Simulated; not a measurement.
Trial inputs on NbTe₂

All trials start from this input:

```yaml
crystal:
  lattice:
    - [3.7204640793, 0.0, 0.0]
    - [-1.8602320397, 3.2220164065, 0.0]
    - [0.0, 0.0, 7.1482664684]
  atoms:
    - { symbol: Nb, position: [0.0, 0.0, 0.0], spin: -1.0 }
    - { symbol: Te, position: [0.66666667, 0.33333333, 0.74563223] }
    - { symbol: Te, position: [0.33333333, 0.66666667, 0.25436777] }
basis:
  ecutwfc: 420
kpoints:
  mp_grid: { grid: [6, 6, 2] }
hamiltonian:
  xc: pbe
scf:
  occupations: { method: gaussian, width: 0.1 }
  lower_state_search: "off"
output:
  forces: true
  stress: true
  eigenvalues: true
  populations: true
magnetization:
  spin_polarized: true
```

Command:

```bash
dft run input.yaml --threads 1 --pin off --max-ram 1331MiB --backend cpu --events-out ev --progress --plain --runs-dir out
```

The run converges in 19 SCF iterations on 14 irreducible k-points: pressure -0.30 GPa, largest force 0.115 eV/Å, no gap, cell moment -0.04 μB. It warns that the starting moments were lost.

The inputs are trials, many of them unsound on purpose. Their numbers show the effect of the settings and aren't properties of the material. Each trial's input is given as a difference from the reference's; energies are extrapolated to zero smearing where there is one, and pressure is positive in compression.

Trial 1:

```diff
 crystal:
   atoms:
-    - { symbol: Nb, position: [0.0, 0.0, 0.0], spin: -1.0 }
+    - { symbol: Nb, position: [0.0, 0.0, 0.0] }
 basis:
-  ecutwfc: 420
+  ecutwfc: "13 Ha"
 kpoints:
-  mp_grid: { grid: [6, 6, 2] }
+  mp_grid: { kspacing: 1.0 }
 scf:
-  lower_state_search: "off"
+  mixing: { algorithm: msr1 }
+  initial_density: { chi_scale: 0, normalization: atom }
+  max_iter: 80
+  convergence: { dr2_threshold: "1e-5 eV" }
 output:
-  populations: true
+accuracy: medium
-magnetization:
-  spin_polarized: true
```

The run converges in 7 SCF iterations on 2 irreducible k-points: energy 274 meV per atom above the reference, pressure 0.38 GPa, largest force 1.131 eV/Å, no gap. It warns that the cutoff lies under the recommended one, 420 eV for these potentials; that the SCF threshold is loose for the forces; that the SCF threshold is loose for the stress.

Run times: of two timed runs behind this (PBE single point; inputs of 3 atoms), the shorter needed 3 s of wall time and the longer 39 s, on one thread (processor not recorded). The program was a development build.
